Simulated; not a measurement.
# How far is PAW off for SrGaGeH?

```yaml
crystal:
  lattice:
    - [4.22210, 0.00000, 0.00000]
    - [-2.11105, 3.65645, 0.00000]
    - [0.00000, 0.00000, 4.96910]
  atoms:
    - { symbol: Sr, position: [0.00000, 0.00000, 0.00000] }
    - { symbol: Ga, position: [0.66667, 0.33333, 0.55850] }
    - { symbol: Ge, position: [0.33333, 0.66667, 0.44020] }
    - { symbol: H, position: [0.66667, 0.33333, 0.90560] }
```

Atom numbers follow the list: Sr1, Ga2, Ge3, H4.

The cell is COD entry 4124013, as deposited and not checked against the literature; nothing was relaxed.

Methods: DFT, PBEsol, PAW with the program's default frozen-core files, scalar-relativistic; DFT, PBEsol, all-electron LAPW, scalar-relativistic.

For PAW: a Γ-centred 8×8×6 k mesh, Fermi–Dirac smearing of 0.03 eV, cutoff 420 eV, no spin polarisation; the PAW files were made with PBE, and the program remakes their frozen cores for this functional. LAPW targets a basis error of 1 meV/atom. The runs share mesh, smearing and spin set-up. Plane-wave (PAW) pressures include the program's estimate of the Pulay term.

Stress and pressure are positive in compression.

Levels count from the top of the valence band.

PAW results:

| quantity | PAW |
| --- | --- |
| pressure (GPa) | -1.31 |
| stress xx (GPa) | -1.38 |
| stress zz (GPa) | -1.18 |
| force on Sr1, z (eV/Å) | 0.027 |
| force on Ga2, z (eV/Å) | -0.117 |
| force on Ge3, z (eV/Å) | -0.059 |
| force on H4, z (eV/Å) | 0.149 |
| band gap (eV) | 0.420 |
| highest filled level at H (eV) | -1.402 |
| lowest empty level at H (eV) | 2.272 |
| highest filled level at Γ (eV) | -0.628 |
| lowest empty level at Γ (eV) | 0.650 |
| highest filled level at K (eV) | -0.882 |
| lowest empty level at K (eV) | 0.851 |

(1) What does LAPW (all electrons) give for the same quantities?

Results:

(1) 
```csv
quantity,LAPW
pressure (GPa),-1.31
stress xx (GPa),-1.37
stress zz (GPa),-1.18
"force on Sr1, z (eV/Å)",0.027
"force on Ga2, z (eV/Å)",-0.114
"force on Ge3, z (eV/Å)",-0.060
"force on H4, z (eV/Å)",0.147
band gap (eV),0.423
highest filled level at H (eV),-1.401
lowest empty level at H (eV),2.272
highest filled level at Γ (eV),-0.627
lowest empty level at Γ (eV),0.653
highest filled level at K (eV),-0.882
lowest empty level at K (eV),0.852
```

Run times: of two timed runs behind this (inputs of 4 atoms), the shorter took 55 s of wall time and the longer 2.8 min, on one thread of Arm Neoverse V2. Launch command: `dft run input.yaml --threads 1 --pin off --max-ram 4096MiB --backend cpu --events-out ev --progress --plain --runs-dir out`. The hosts were shared, and the program was a development build.
